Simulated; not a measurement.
# What moves the field gradients of PdS₂?

Cell of run 1: a COD entry, taken as it stands.

```xyz
12
Lattice="5.4600 0.0000 0.0000 0.0000 5.5410 0.0000 0.0000 0.0000 7.5310" Properties=species:S:1:pos:R:3 pbc="T T T"
Pd    0.0000    0.0000    0.0000
Pd    2.7300    0.0000    3.7655
Pd    2.7300    2.7705    0.0000
Pd    0.0000    2.7705    3.7655
S     0.5842    0.6206    3.2007
S     2.1458    4.9204    6.9662
S     3.3142    2.1499    4.3303
S     4.8758    3.3911    0.5648
S     4.8758    4.9204    4.3303
S     3.3142    0.6206    0.5648
S     2.1458    3.3911    3.2007
S     0.5842    2.1499    6.9662
```

Atom numbers follow the list; atoms alike are taken as one site, whose name carries the number of the first.

Relaxed positions (PBE, cell held):

```
CELL_PARAMETERS angstrom
5.46000 0.00000 0.00000
0.00000 5.54100 0.00000
0.00000 0.00000 7.53100
ATOMIC_POSITIONS crystal
Pd 0.00000 0.00000 0.00000
Pd 0.50000 0.00000 0.50000
Pd 0.50000 0.50000 0.00000
Pd 0.00000 0.50000 0.50000
S 0.10424 0.10999 0.41569
S 0.39576 0.89001 0.91569
S 0.60424 0.39001 0.58431
S 0.89576 0.60999 0.08431
S 0.89576 0.89001 0.58431
S 0.60424 0.10999 0.08431
S 0.39576 0.60999 0.41569
S 0.10424 0.39001 0.91569
```

All runs are DFT with the program (plane waves and PAW, scalar-relativistic unless spin–orbit coupling is named, Γ-centred meshes, Fermi–Dirac smearing where given) in this cell.

Run 1: PBE, atoms as given; 420 eV, 6×6×5 k-points, smearing 0.05 eV.
Run 2: PBE, atoms relaxed; 420 eV, 6×6×5 k-points, smearing 0.05 eV.
Run 3: r2SCAN, at the relaxed atoms; 500 eV, 6×6×5 k-points, smearing 0.05 eV.

```
run   Pd V_zz (η)    S V_zz (η)
  1  -7.10 (0.13)  17.44 (0.62)
  2  -7.64 (0.21)  17.74 (0.53)
  3             ?             ?
```

V_zz in 10²¹ V/m².

Question: Estimate the row of run 3.

Answer: Pd: -7.94 (0.22); S: 18.51 (0.51). It lies nearest to run 2, from whose tensors on these sites it differs by 0.77 at most (largest principal value of the difference, on S). Taken one at a time, the positions of the atoms (as given or relaxed) move the tensors on these sites by up to 3.04 (largest principal value of the change, on S), the functional (r2SCAN with its higher cutoff) by 0.77 (S).

Without spin–orbit coupling (the program notes it for Pd) the gradients can shift by some per cent, and by up to a factor of two, as the program warns. With these PAW files V_zz is typically within 2 to 3 % of all-electron values, but misses above 10 % occur on Pd. Semilocal functionals make gaps too small and can close them, so the real compound need not be a metal. In run 3 the gap is small for the k-mesh or the smearing, and small gradients can still move by 0.1 × 10²¹ V/m² or more. In runs 1, 2 there is no gap above 0.1 eV, so the gradients can move by 10 % or more with the k-mesh. In run 1 the atoms aren't at the calculated equilibrium (largest force 0.78 eV/Å). The cell isn't the equilibrium one in run 1 (calculated pressure 7 GPa), and the entry's cell may itself be off.

Time and hardware: 3 timed runs behind this (inputs of 12 atoms) took 59 s to 2.5 min of wall time each, on one thread of Arm Neoverse V2. Launch command: `dft run input.yaml --threads 1 --pin off --max-ram 2560MiB --backend cpu --events-out ev --progress --plain --runs-dir out`. The hosts were shared, so the times are rough. The program was a development build.
